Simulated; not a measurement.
## Li6PS5Cl — electrostatic potentials at the S nuclei

Cell: a computed structure from the Materials Project (it need not be an observed phase).

Space group F-43m (No. 216); a = 10.2795 Å.

```
site  Wyckoff  site symmetry       x       y       z
  Li      24g           2.mm  0.7500  0.2500  0.9769
   P       4b           -43m  0.5000  0.5000  0.5000
  S8      16e            .3m  0.6155  0.6155  0.6155
 S12       4c           -43m  0.7500  0.2500  0.7500
  Cl       4a           -43m  0.0000  0.0000  0.0000
```

One atom of each set is listed; the run and its k-mesh use a cell of 13 atoms with edges of 7.27, 7.27, 7.27 Å.

Computed with an electronic-structure code: DFT, PBE, plane waves and PAW, scalar-relativistic, 420 eV cutoff, Γ-centred 5×5×5 k-points, Fermi–Dirac smearing 0.02 eV.

The potential at a nucleus is that of all electrons and the other nuclei. A higher potential binds the core electrons more strongly, so differences between sites of one element are the initial-state part of core-level shifts.

Q: Rank the S sites by the potential at the nucleus, lowest first, and give each against the lowest.
A. S8: 1 P at 2.06 Å, 3 Li at 2.42 Å
B. S12: 6 Li at 2.33 Å

A: B (0.00 V), A (1.34 V).

A run of the calculation behind this (13 atoms in its input) took 16 s (wall time) on one thread of Arm Neoverse V1. Command: `dft run input.yaml --threads 1 --pin off --max-ram 2560MiB --backend cpu --events-out ev --progress --plain --runs-dir out`. The host was shared with other jobs. The program was a development build.
